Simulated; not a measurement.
The system is BW2.

```
CELL_PARAMETERS angstrom
-2.78400 2.78400 2.37200
2.78400 -2.78400 2.37200
2.78400 2.78400 -2.37200
ATOMIC_POSITIONS crystal
W 0.83080 0.66920 0.50000
W 0.33080 0.83080 0.16160
W 0.16920 0.33080 0.50000
W 0.66920 0.16920 0.83840
B 0.75000 0.75000 0.00000
B 0.25000 0.25000 0.00000
```

Base run:

* Program: an electronic-structure code
* Functional: LDA
* Potentials or basis: built-in PAW
* Cutoff: 420 eV
* Density cutoff: 1680 eV
* k mesh: 5 × 5 × 5
* Occupations: fermi-dirac, width 0.05 eV
* Spin: no spin polarisation

Its results: band gap on the k mesh none (metal or under the smearing width); pressure -9.2 GPa; largest force 0.118 eV/Å.

Problem. After a change of settings the same cell gave: band gap on the k mesh none (metal or under the smearing width); pressure -3.4 GPa; largest force 0.156 eV/Å. Which change was it?
A. functional from LDA to PBEsol
B. functional from LDA to r2SCAN; cutoff from 420 eV to 500 eV; density cutoff from 1680 eV to 2000 eV
C. functional from LDA to BLYP

Solution. A.

PBEsol binds less tightly than LDA, so the same cell stands under more pressure.

Caveats: the PAW data sets come from PBE, with cores solved anew for the run's functional, which leaves a small shift of forces and pressure.

Not every run made on this cell is shown here.

Timing: 5 timed runs behind this (inputs of 6 atoms) took 7.1 to 38 s of wall time each (median 12 s), on 1 to 2 threads of Arm Neoverse N1 or Intel Xeon at 2.3 GHz. For example: PBEsol single point, 7.1 s on one thread; r2SCAN band structure, 38 s on 2 threads. This isn't a like-for-like benchmark. The hosts were shared with other jobs. The program was a development build.
